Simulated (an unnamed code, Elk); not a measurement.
**Deep levels in DyCd**

```yaml
crystal:
  lattice:
    - [3.72297, 0.00000, 0.00000]
    - [0.00000, 3.72297, 0.00000]
    - [0.00000, 0.00000, 3.72297]
  atoms:
    - { symbol: Dy, position: [0.50000, 0.50000, 0.50000] }
    - { symbol: Cd, position: [0.00000, 0.00000, 0.00000] }
```

Atom numbers follow the list: Dy1, Cd2.

The cell is the one relaxed in the Materials Project (mp-770), not relaxed further here; entries there can be hypothetical.

Where the f shell is localised, expect the real compound to differ from this run without U.

Runs of this kind can end on a higher state of the open shell or of the magnetic order, so this needn't be the ground state of the method.

Computed with Elk 11.2.3 with local patches, DFT, PBE, all-electron APW+lo, Dirac cores, scalar-relativistic bands.

The runs use a Γ-centred 8×8×8 k mesh, Fermi–Dirac smearing of 0.0816 eV, R·Kmax = 8 on the mean sphere radius, lmax = 10, spin-polarised from start moments Dy1 up, ending with a cell moment of 4.66 μB; the unnamed code's LAPW agrees with Elk's plain run of this crystal in finding no gap and within 0.2 μB a magnetic atom in the moment (where the two part, Elk's levels and gaps are left out).

Levels are Kohn–Sham eigenvalues in eV below the Fermi level. Cores are solved by the Dirac equation on point nuclei, without Breit or QED terms; the bands are scalar-relativistic. These are initial-state values: measured binding energies are usually larger (except deep s levels of the heaviest atoms), while splittings and shifts carry over better.

Cd2 (sphere radius 2.60 bohr, 46.76 e inside): 1s 26507.0, 2s 3931.8, 2p1/2 3660.0, 2p3/2 3467.5, 3s 730.38, 3p1/2 621.48, 3p3/2 587.10, 3d3/2 394.46, 3d5/2 387.48, 4s 102.71

Task: List the core levels of Dy1.

Result: 1s 53601.9, 2s 8920.2, 2p1/2 8482.8, 2p3/2 7682.5, 3s 1985.06, 3p1/2 1794.41, 3p3/2 1628.22, 3d3/2 1300.91, 3d5/2 1264.63, 4s 391.78, 4p1/2 316.58, 4p3/2 279.37, 4d3/2 155.59, 4d5/2 148.84.

Task: What are the spin–orbit splittings of the core shells of Dy1?

Result: 2p 800.3 eV, 3p 166.2 eV, 3d 36.3 eV, 4p 37.2 eV, 4d 6.8 eV.

Wall-clock with 2 atoms in the input: unnamed code, 4 min, on one thread (processor not recorded). The unnamed code was a development build.
